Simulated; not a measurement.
Calculated electrostatic potentials at the K nuclei for K3VS4

Cell: a computed structure from the Materials Project (it need not be an observed phase).

Space group Pnma (No. 62); a = 9.1511, b = 10.5830, c = 9.2085 Å.

```csv
site,Wyckoff,site symmetry,x,y,z
K1,8d,1,0.0533,0.9553,0.2079
K2,4c,.m.,0.1378,0.2500,0.4170
V,4c,.m.,0.7835,0.7500,0.0145
S17,8d,1,0.3311,0.0824,0.0510
S18,4c,.m.,0.1971,0.2500,0.7527
S22,4c,.m.,0.0003,0.2500,0.0795
```

One atom of each set is listed.

Level of theory: DFT, PBE, plane waves and PAW, scalar-relativistic, 420 eV cutoff, Γ-centred 3×3×3 k-points, Fermi–Dirac smearing 0.02 eV.

The potential at a nucleus is that of all electrons and the other nuclei. A higher potential binds the core electrons more strongly, so differences between sites of one element are the initial-state part of core-level shifts.

Q: Rank the K sites by the potential at the nucleus, lowest first, and give each against the lowest.
A. K2: 7 S at 3.14–3.74 Å; also 2 K at 3.75 Å, 2 S at 4.20 Å
B. K1: 7 S at 3.18–3.46 Å; also 1 K at 3.75 Å

A: B (0.00 V), A (0.44 V).

Run time: the run behind this (32 atoms in its input) took 20 s of wall time on 4 threads of AMD EPYC 9R14 (Zen 4), with a peak memory of 3.4 GiB. The command was `dft run input.yaml --threads 4 --pin off --max-ram 8192MiB --backend cpu --events-out ev --progress --plain --runs-dir out`. The host was shared, and the program was a development build.
